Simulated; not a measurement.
# How the functional changes Ag2O (COD cell start)

The compound was started in one structure type and brought to zero pressure at each level (plane-wave PAW code unnamed, Gaussian smearing of 0.05 eV, scalar-relativistic unless SOC, spin–orbit coupling, is named).

The start was a cell as deposited in COD.

The cell at PBEsol (neighbours within 15 % of each site's shortest distance, so a longer bond may be listed from one end only): The structure is trigonal, space group P-3m1 (No. 164). Conventional cell: a = 3.084 Å, b = 3.084 Å, c = 4.982 Å, α = 90.00°, β = 90.00°, γ = 120.00°. Ag (site symmetry 3m) is surrounded by 3 O at 2.30 Å. O (site symmetry -3m) has 6 Ag at 2.30 Å as nearest neighbours.

| level | cutoff (eV) | k-mesh | final group | a (Å) | c (Å) | V (Å³/atom) | gap (eV) | B0 (GPa) | E_f (eV/atom) |
| --- | --- | --- | --- | --- | --- | --- | --- | --- | --- |
| PBEsol | 420 | 12×12×6 | P-3m1 | 3.084 | 4.982 | 13.68 | metal | 120 | 0.01 |

Q: Estimate the row for PBE (420 eV, 12×12×8 mesh).

A: final group P-3m1, a (Å) 3.190, c (Å) 4.995, V (Å³/atom) 14.67, gap (eV) metal, E_f (eV/atom) 0.04.

Volumes against PBE: PBEsol −6.8 %. PBEsol < PBE is the usual order of volumes: a stronger gradient correction lowers the energy of inhomogeneous, expanded densities and so lengthens the bonds (here 2.4 % in length from PBEsol to PBE, a third of the change in volume). The formation energy spans 0.03 eV/atom over the functionals (PBEsol lowest, PBE highest); the spread holds the functional's effect on the elements as well as on the compound. The ratio c/a spreads from 1.57 to 1.62; in a metal it also hangs on mesh and smearing, so it is less sure than the volume.

The PAW datasets were made for PBE. E_f is the formation energy from the elements run alike, at 0 K, without zero-point energy or any correction for the binding of gas molecules; it is good to about 0.01 eV/atom as a calculation.

All runs used the PAW datasets of the set soft_2.

Wall time of the runs with 3 atoms in the input, where recorded: PBEsol fixed-volume relaxation (4 runs), 11 to 12 s each on 4 threads; PBEsol single point, 13 s on 4 threads; PBE fixed-volume relaxation (4 runs), 13 to 15 s each on 2 threads; PBE single point, 22 s on 2 threads. They ran on Arm Neoverse N1 or Arm Neoverse V2. Launch command of the longest: `dft run input.yaml --threads 2 --pin off --max-ram 2662MiB --backend cpu --events-out ev --progress --plain --runs-dir out`. The times give a sense of scale, and aren't a controlled comparison. The hosts were shared, so the times are rough. The program was a development build.
